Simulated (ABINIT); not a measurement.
# GeSe2 (I-42d) in ABINIT: reference runs

Reference runs on GeSe2: the cell as given.

All numbers are computed with ABINIT 10.8.3 (patched build); they aren't measurements. Logs are shortened: lines on timing, memory, paths and dates and some standing lists are left out, and cuts for length are marked. The log counts tension as positive stress, the text compression.

## (1) The crystal as given

Symmetry: I-42d, No. 122, tetragonal system. Conventional cell: a = 5.937 Å, b = 5.937 Å, c = 9.571 Å, α = 90.00°, β = 90.00°, γ = 90.00°. Around Se (site symmetry 2) lie 2 Ge at 2.37 Å. Ge (site symmetry -4) has 4 Se at 2.37 Å as nearest neighbours.

The cell comes from a database or a generator and needn't be the stable form of this composition.

## (2) Single point, PBE

run.abi reads:

```
# Pseudopotentials
pp_dirpath "./"
pseudos "Se.GGA_PBE-JTH.xml, Ge.GGA_PBE-JTH.xml"

# Structure
structure "poscar:POSCAR"
natom 6

# Plane-wave basis
ecut 598.650497 eV
pawecutdg 44.0

# k points
kptopt 1
ngkpt 6 6 6
nshiftk 1
shiftk 0.0 0.0 0.0

# Exchange and correlation
ixc 11

# Bands and occupations
nband 32
occopt 3
tsmear 0.00183747

# SCF cycle
nstep 100
tolvrs 1.0e-9

# Output
iomode 3
prtwf 0
prteig 0
prtebands 0
enunit 2
prtden 1
prtvha 1
prtvclmb 1
prtpot 1
```

POSCAR reads:

```
GeSe2
1.0
   -2.9683150457      2.9683150457      4.7856540259
    2.9683150457     -2.9683150457      4.7856540259
    2.9683150457      2.9683150457     -4.7856540259
Se Ge
4 2
Direct
    0.1129567800      0.1250000000      0.4879567800  Se
    0.8750000000      0.3629567800      0.9879567800  Se
    0.3750000000      0.8870432200      0.0120432200  Se
    0.6370432200      0.6250000000      0.5120432200  Se
    0.0000000000      0.0000000000      0.0000000000  Ge
    0.7500000000      0.2500000000      0.5000000000  Ge
```

Potentials or basis: JTH PAW PBE v2.0.

Started as:

```bash
abinit run.abi > log 2>&1
```

run.abo:

```text
.Version 10.8.3 of ABINIT
 Symmetries : space group I-4 2 d (#122); Bravais tI (body-center tetrag.)
================================================================================
 Values of the parameters that define the memory need of the present run
     intxc =       0    ionmov =       0      iscf =      17    lmnmax =      18
     lnmax =       6     mgfft =      54  mpssoang =       3    mqgrid =    3001
     natom =       6  nloc_mem =       2    nspden =       1   nspinor =       1
    nsppol =       1      nsym =       8    n1xccc =       1    ntypat =       2
    occopt =       3   xclevel =       2
       mpw =        5626          nfft =      157464          nkpt =          30
 PAW method is used; the additional fine FFT grid is defined by:
   mgfftf=        72    nfftf =    373248
================================================================================
================================================================================

--------------------------------------------------------------------------------
------------- Echo of variables that govern the present computation ------------
--------------------------------------------------------------------------------
 -outvars: echo values of preprocessed input variables --------
            acell      1.0000000000E+00  1.0000000000E+00  1.0000000000E+00 Bohr
              amu      7.89600000E+01  7.26100000E+01
             ecut      2.20000000E+01 Hartree
           enunit           2
              ixc          11
         kptrlatt        6    0    0      0    6    0      0    0    6
          kptrlen      6.73116299E+01
            natom           6
            nband          32
            ngfft          54      54      54
          ngfftdg          72      72      72
             nkpt          30
            nstep         100
             nsym           8
           ntypat           2
           occopt           3
        pawecutdg      4.40000000E+01 Hartree
         pawxcdev           0
        prtebands           0
           prteig           0
           prtpot           1
         prtvclmb           1
           prtvha           1
            prtwf           0
            rprim     -5.6093024918E+00  5.6093024918E+00  9.0435754423E+00
                       5.6093024918E+00 -5.6093024918E+00  9.0435754423E+00
                       5.6093024918E+00  5.6093024918E+00 -9.0435754423E+00
          spgroup         122
           tolvrs      1.00000000E-09
           tsmear      1.83747000E-03 Hartree
            typat      1  1  1  1  2  2
           useylm           1
           xangst      1.4841575228E+00  1.4126613806E+00 -1.1964135065E+00
                       1.4126613806E+00  4.4524725685E+00  1.1964135065E+00
                       1.5556536651E+00 -1.4841575228E+00  5.9820675324E+00
                       1.4841575228E+00  1.5556536651E+00  3.5892405194E+00
                       0.0000000000E+00  0.0000000000E+00  0.0000000000E+00
                       0.0000000000E+00  2.9683150457E+00  2.3928270130E+00
            xcart      2.8046512459E+00  2.6695431180E+00 -2.2608938606E+00
                       2.6695431180E+00  8.4139537377E+00  2.2608938606E+00
                       2.9397593738E+00 -2.8046512459E+00  1.1304469303E+01
                       2.8046512459E+00  2.9397593738E+00  6.7826815817E+00
                       0.0000000000E+00  0.0000000000E+00  0.0000000000E+00
                       0.0000000000E+00  5.6093024918E+00  4.5217877211E+00
             xred      1.1295678000E-01  1.2500000000E-01  4.8795678000E-01
                       8.7500000000E-01  3.6295678000E-01  9.8795678000E-01
                       3.7500000000E-01  8.8704322000E-01  1.2043220000E-02
                       6.3704322000E-01  6.2500000000E-01  5.1204322000E-01
                       0.0000000000E+00  0.0000000000E+00  0.0000000000E+00
                       7.5000000000E-01  2.5000000000E-01  5.0000000000E-01
            znucl       34.00000   32.00000

================================================================================

 chkinp: Checking input parameters for consistency.

================================================================================
== DATASET  1 ==================================================================

--- !DatasetInfo
iteration_state: {dtset: 1, }
dimensions: {natom: 6, nkpt: 30, mband: 32, nsppol: 1, nspinor: 1, nspden: 1, mpw: 5626, }
[... 138 lines left out ...]
    2       0.034542286599     -0.034542286599     -0.034542286599
    3      -0.034542286599      0.034542286599      0.034542286599
    4       0.034542286599     -0.034542286599      0.034542286599
    5      -0.000000000000     -0.000000000000     -0.000000000000
    6       0.000000000000     -0.000000000000      0.000000000000

 cartesian coordinates (angstrom) at end:
    1      1.48415752285000     1.41266138060065    -1.19641350647500
    2      1.41266138060065     4.45247256855000     1.19641350647500
    3      1.55565366509935    -1.48415752285000     5.98206753237500
    4      1.48415752285000     1.55565366509935     3.58924051942500
    5      0.00000000000000     0.00000000000000     0.00000000000000
    6      0.00000000000000     2.96831504570000     2.39282701295000

 cartesian forces (hartree/bohr) at end:
    1     -0.00000000000000     0.00615803598567    -0.00000000000000
    2      0.00615803598567    -0.00000000000000    -0.00000000000000
    3     -0.00615803598567     0.00000000000000     0.00000000000000
    4      0.00000000000000    -0.00615803598567    -0.00000000000000
    5     -0.00000000000000     0.00000000000000     0.00000000000000
    6     -0.00000000000000    -0.00000000000000     0.00000000000000
 frms,max,avg= 2.9029260E-03 6.1580360E-03   0.000E+00  0.000E+00  0.000E+00 h/b

 cartesian forces (eV/Angstrom) at end:
    1     -0.00000000000000     0.31665894219142    -0.00000000000000
    2      0.31665894219142    -0.00000000000000    -0.00000000000000
    3     -0.31665894219142     0.00000000000000     0.00000000000000
    4      0.00000000000000    -0.31665894219142    -0.00000000000000
    5     -0.00000000000000     0.00000000000000     0.00000000000000
    6     -0.00000000000000    -0.00000000000000     0.00000000000000
 frms,max,avg= 1.4927446E-01 3.1665894E-01   0.000E+00  0.000E+00  0.000E+00 e/A
 length scales=  1.000000000000  1.000000000000  1.000000000000 bohr
              =  0.529177210544  0.529177210544  0.529177210544 angstroms
 Fermi (or HOMO) energy (hartree) =   0.05886   Average Vxc (hartree)=  -0.31847
 Eigenvalues (hartree) for nkpt=  30  k points:
 kpt#   1, nband= 32, wtk=  0.00463, kpt=  0.0000  0.0000  0.0000 (reduced coord)
  -0.87956   -0.87921   -0.87921   -0.87912   -0.87873   -0.87873   -0.87797   -0.87792
  -0.87783   -0.87772   -0.49091   -0.42019   -0.42019   -0.40613   -0.30376   -0.18739
  -0.13647   -0.13647   -0.10563   -0.09206   -0.03854   -0.03854   -0.03784    0.01489
   0.01489    0.02826    0.09452    0.11908    0.12585    0.19270    0.19270    0.21153
      occupation numbers for kpt#   1
   2.00000    2.00000    2.00000    2.00000    2.00000    2.00000    2.00000    2.00000
   2.00000    2.00000    2.00000    2.00000    2.00000    2.00000    2.00000    2.00000
   2.00000    2.00000    2.00000    2.00000    2.00000    2.00000    2.00000    2.00000
   2.00000    2.00000    0.00000    0.00000    0.00000    0.00000    0.00000    0.00000
 prteigrs : prtvol=0 or 1, do not print more k-points.

 Fermi (or HOMO) energy (eV) =   1.60155   Average Vxc (eV)=  -8.66603
 Eigenvalues (   eV  ) for nkpt=  30  k points:
 kpt#   1, nband= 32, wtk=  0.00463, kpt=  0.0000  0.0000  0.0000 (reduced coord)
 -23.93418  -23.92463  -23.92463  -23.92206  -23.91149  -23.91149  -23.89083  -23.88939
 -23.88685  -23.88401  -13.35840  -11.43390  -11.43390  -11.05135   -8.26560   -5.09926
  -3.71340   -3.71340   -2.87430   -2.50503   -1.04880   -1.04880   -1.02959    0.40529
   0.40529    0.76903    2.57204    3.24023    3.42443    5.24365    5.24365    5.75593
 prteigrs : prtvol=0 or 1, do not print more k-points.

--- !EnergyTerms
iteration_state     : {dtset: 1, }
comment             : Components of total free energy in Hartree
kinetic             :  2.65535876185223E+01
hartree             :  6.97619938915746E+01
xc                  : -2.98155825407742E+01
Ewald energy        : -1.07116268543003E+02
psp_core            :  7.55215488580441E+00
local_psp           : -2.05422696357293E+02
PAW spherical_terms :  8.95956315050898E+00
internal            : -2.29527247894660E+02
'-kT*entropy'       : -1.30176155593278E-10
total_energy        : -2.29527247894790E+02
total_energy_eV     : -6.24575459644217E+03
...

--- !EnergyTermsDC
iteration_state     : {dtset: 1, }
comment             : '"Double-counting" decomposition of free energy'
band_energy         : -2.30769772772592E+01
Ewald energy        : -1.07116268543003E+02
psp_core            :  7.55215488580441E+00
xc_dc               : -7.95246042951618E+01
PAW spherical_terms : -2.73615422173248E+01
internal            : -2.29527237446944E+02
'-kT*entropy'       : -1.30176155593278E-10
total_energy_dc     : -2.29527237447075E+02
total_energy_dc_eV  : -6.24575431214534E+03
...

--- !EnergyTermsWithPAWCore
iteration_state     : {dtset: 1, }
comment             : 'Components of total free energy, including PAW core contributions'
Total energy        : -1.39184183835626E+04
Total energy DC     : -1.39184183731148E+04
Total energy (eV)   : -3.78739458568283E+05
Total energy DC (eV): -3.78739458283986E+05
...

 Cartesian components of stress tensor (hartree/bohr^3)
  sigma(1 1)= -7.37099273E-05  sigma(3 2)=  0.00000000E+00
  sigma(2 2)= -7.37099273E-05  sigma(3 1)=  0.00000000E+00
  sigma(3 3)= -5.44280934E-05  sigma(2 1)=  0.00000000E+00

-Cartesian components of stress tensor (GPa)         [Pressure=  1.9795E+00 GPa]
- sigma(1 1)= -2.16862093E+00  sigma(3 2)=  0.00000000E+00
- sigma(2 2)= -2.16862093E+00  sigma(3 1)=  0.00000000E+00
- sigma(3 3)= -1.60132979E+00  sigma(2 1)=  0.00000000E+00

== END DATASET(S) ==============================================================
================================================================================

 -outvars: echo values of variables after computation  --------
            acell      1.0000000000E+00  1.0000000000E+00  1.0000000000E+00 Bohr
           etotal     -2.2952723745E+02
            fcart     -1.0785529456E-19  6.1580359857E-03 -1.9132624632E-19
                       6.1580359857E-03 -4.0878730236E-21 -1.6789668332E-20
                      -6.1580359857E-03  4.0878699514E-21  1.4466854372E-19
                       5.1883709233E-19 -6.1580359857E-03 -6.4431524455E-20
                      -1.0376741386E-19  1.2288821616E-26  6.3939446266E-20
                      -1.0376740925E-19 -6.1444108081E-27  6.3939449125E-20
            rprim     -5.6093024918E+00  5.6093024918E+00  9.0435754423E+00
                       5.6093024918E+00 -5.6093024918E+00  9.0435754423E+00
                       5.6093024918E+00  5.6093024918E+00 -9.0435754423E+00
           strten     -7.3709927315E-05 -7.3709927315E-05 -5.4428093404E-05
                       0.0000000000E+00  0.0000000000E+00  0.0000000000E+00
           xangst      1.4841575228E+00  1.4126613806E+00 -1.1964135065E+00
                       1.4126613806E+00  4.4524725685E+00  1.1964135065E+00
                       1.5556536651E+00 -1.4841575228E+00  5.9820675324E+00
                       1.4841575228E+00  1.5556536651E+00  3.5892405194E+00
                       0.0000000000E+00  0.0000000000E+00  0.0000000000E+00
                       0.0000000000E+00  2.9683150457E+00  2.3928270130E+00
             xred      1.1295678000E-01  1.2500000000E-01  4.8795678000E-01
                       8.7500000000E-01  3.6295678000E-01  9.8795678000E-01
                       3.7500000000E-01  8.8704322000E-01  1.2043220000E-02
                       6.3704322000E-01  6.2500000000E-01  5.1204322000E-01
                       0.0000000000E+00  0.0000000000E+00  0.0000000000E+00
                       7.5000000000E-01  2.5000000000E-01  5.0000000000E-01
 Calculation completed.
```

It took 6.8 min on 1 thread of Intel Xeon at 2.70GHz, shared host; peak memory 0.37 GiB.

Results:

| Property | Result |
| --- | --- |
| Free energy | -6245.7543 eV |
| Pressure | 2.0 GPa |
| Largest force | 0.317 eV/Å |
| Band gap on the k mesh | 1.66 eV, indirect (least direct gap 1.80 eV) |

Forces in eV/Å, atoms in the order of the input:
```
Se   0.000  0.317  0.000
Se   0.317  0.000  0.000
Se  -0.317  0.000  0.000
Se   0.000 -0.317  0.000
Ge   0.000  0.000  0.000
Ge   0.000  0.000  0.000
```

Levels at points of the mesh, in eV from the valence-band top:
```
           k point  band 24  band 25  band 26  band 27  band 28  band 29
(0.00, 0.00, 0.00)    -0.36    -0.36     0.00     1.80     2.47     2.66
(0.50, 0.00, 0.00)    -0.98    -0.60    -0.33     2.29     2.47     3.88
(0.50, 0.50, 0.00)    -0.89    -0.28    -0.28     1.95     1.95     3.81
(0.50, 0.50, 0.50)    -1.91    -0.45    -0.45     1.66     1.66     2.99
```

Caveat: the atomic spheres overlap. A k mesh can miss the band edges.
